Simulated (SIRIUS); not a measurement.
RuN in SIRIUS: convergence with wave cutoff

RuN:

```
Ru N
1.0
     0.00000    2.28214    2.28214
     2.28214    0.00000    2.28214
     2.28214    2.28214    0.00000
Ru N
1 1
Direct
  0.98410 0.00431 0.01264
  0.24401 0.26279 0.24652
```

The cell comes from a database or a generator and needn't be the stable form of this composition.

The cell isn't the ideal one: atoms moved at random, drawn with an rms of 0.05 Å.

- Program: SIRIUS 7.10.0
- Task: single point
- Functional: PBEsol
- Potentials or basis: PseudoDojo 0.4.1 PBEsol standard (scalar relativistic)
- Cutoff: 288 eV
- Density cutoff: 1152 eV
- k mesh: 5 × 5 × 5
- Occupations: cold, width 0.05 eV
- Spin: no spin polarisation

These are the settings of the first run; the series varies wave cutoff, with any setting tied to it.

Hardware: 1 thread of Arm Neoverse V1, on a shared host.

Question: The values tried are 287.9 eV, 414.6 eV, 564.3 eV, 737 eV, 932.8 eV, 1151.6 eV, 1523 eV, 1946.2 eV, loosest first. From which on does the largest force stay within 0.005 eV/Å of the tightest run that finished?

Answer: From 932.8 eV on.

```tsv
wave cutoff	energy less the tightest run (meV/atom)	pressure (GPa)	largest force (eV/Å)	SCF cycles	CPU time (s)	peak memory (GiB)
287.9 eV	23317.49	-501.11	0.111	15	9.1	0.15
414.6 eV	8283.73	-255.48	1.039	15	15	0.16
564.3 eV	2341.40	-119.35	0.578	15	28	0.17
737 eV	374.63	-39.24	0.662	16	27	0.21
932.8 eV	24.63	-13.43	0.645	16	49	0.26
1151.6 eV	0.94	-10.04	0.647	16	67	0.38
1523 eV	0.31	-10.02	0.647	16	110	0.5
1946.2 eV	0.00	-10.02	0.647	16	140	0.65
```

Against the tightest run, the energy stays within 1 meV/atom from 1151.6 eV on; the pressure stays within 0.1 GPa from 1151.6 eV on. The tightest run that finished is the yardstick and may itself not be fully converged.

Caveat, for the tightest run too: the k mesh is coarse (spacing up to 0.48 Å⁻¹), so the values aren't converged.
